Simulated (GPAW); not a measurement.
Set up this calculation in GPAW 26.7.0, as an ASE script.

| Item | Value |
| --- | --- |
| Task | band structure |
| Functional | optB88-vdW |
| Potentials or basis | GPAW PAW data sets (gpaw-data 1.2.1) |
| Cutoff | 600 eV |
| Basis | pw |
| k mesh | 6 × 6 × 4 |
| Occupations | fermi-dirac, width 0.05 eV |
| Spin | spin-orbit coupling, no magnetisation |
| Maxiter | 150 |
| older calculator (legacy_gpaw) | yes |
| Band path | GMKGALHA,LM,KH |
| Band points | 100 |
| spin axis theta (degrees) | 90 |
| spin axis phi (degrees) | 45 |
| Soc after scf | second variation |

Crystal: Te2Pd (Merenskyite).

```xyz
3
Lattice="4.0365 0.0000 0.0000 -2.0183 3.4957 0.0000 0.0000 0.0000 5.1262" Properties=species:S:1:pos:R:3 pbc="T T T"
Te    2.0183    1.1652    3.8446
Te    0.0000    2.3305    1.2815
Pd    0.0000    0.0000    0.0000
```

The input as run:

run.py

```python
import numpy as np
from ase import Atoms
from ase.dft.bandgap import bandgap
from ase.io import write
from gpaw import GPAW, PW
from gpaw.spinorbit import soc_eigenstates

atoms = Atoms(['Te', 'Te', 'Pd'],
              cell=[[4.0365, 0.0, 0.0],
                    [-2.01825, 3.4957115424, 0.0],
                    [0.0, 0.0, 5.1262]],
              scaled_positions=[[0.6666666667, 0.3333333333, 0.75],
                                [0.3333333333, 0.6666666667, 0.25],
                                [0.0, 0.0, 0.0]],
              pbc=True)

calc = GPAW(mode=PW(600),
            xc={'name': 'optB88-vdW', 'backend': 'libvdwxc'},
            kpts={'size': (6, 6, 4), 'gamma': True},
            occupations={'name': 'fermi-dirac', 'width': 0.05},
            nbands=26,
            convergence={'density': 1e-05, 'energy': 1e-05},
            maxiter=150,
            legacy_gpaw=True,
            txt='gpaw.txt')
atoms.calc = calc
energy = atoms.get_potential_energy()
forces = atoms.get_forces()
calc.write('gs.gpw')
write('result.traj', atoms)
print(f'Energy: {energy:.6f} eV')
print('Forces (eV/A):')
print(forces.round(4))
print('Fermi level:', round(calc.get_fermi_level(), 4), 'eV')
print(f'Gap: {bandgap(calc)[0]:.4f} eV, direct: {bandgap(calc, direct=True)[0]:.4f} eV')

path = atoms.cell.bandpath('GMKGALHA,LM,KH', npoints=100, eps=1e-4)
bs_calc = calc.fixed_density(kpts=path, symmetry='off', nbands=42,
                             convergence={'bands': 'CBM+6.0', 'eigenstates': 1e-6}, txt='bands.txt')
bs = bs_calc.band_structure()
bs.write('bs.json')
print(f'Gap on the path: {bandgap(bs_calc)[0]:.4f} eV')

soc = soc_eigenstates(bs_calc, theta=90, phi=45)
np.savetxt('soc_bands.dat', soc.eigenvalues(), fmt='%.4f')
mesh = soc_eigenstates('gs.gpw', theta=90, phi=45)
np.savetxt('soc_mesh.dat', mesh.eigenvalues(), fmt='%.4f')
print('Fermi level with spin-orbit coupling:', round(mesh.fermi_level, 4), 'eV')
```

Potentials or basis: GPAW PAW data sets (gpaw-data 1.2.1), pw.

The run is started by

```sh
$ OMP_NUM_THREADS=1 python run.py
```

Results of the run:

```yaml
Largest_force: 1.231 eV/Å
Band_gap_along_the_path: none (metal or under the smearing width)
```

Caveat: spin-orbit coupling was added after a scalar SCF, so levels and gaps hold it while energy, forces, pressure and moments don't; this program's spin-orbit splittings come out too wide for heavy elements; the PAW data sets were made with another functional, which shifts forces and pressure a little; the cell's inner coordinates are idealised or old, which leaves forces on the atoms.

It took 2.6 min on 1 thread of AMD EPYC 7R43 64-Core Processor (Zen 3), on a shared host, peak memory 0.48 GiB.
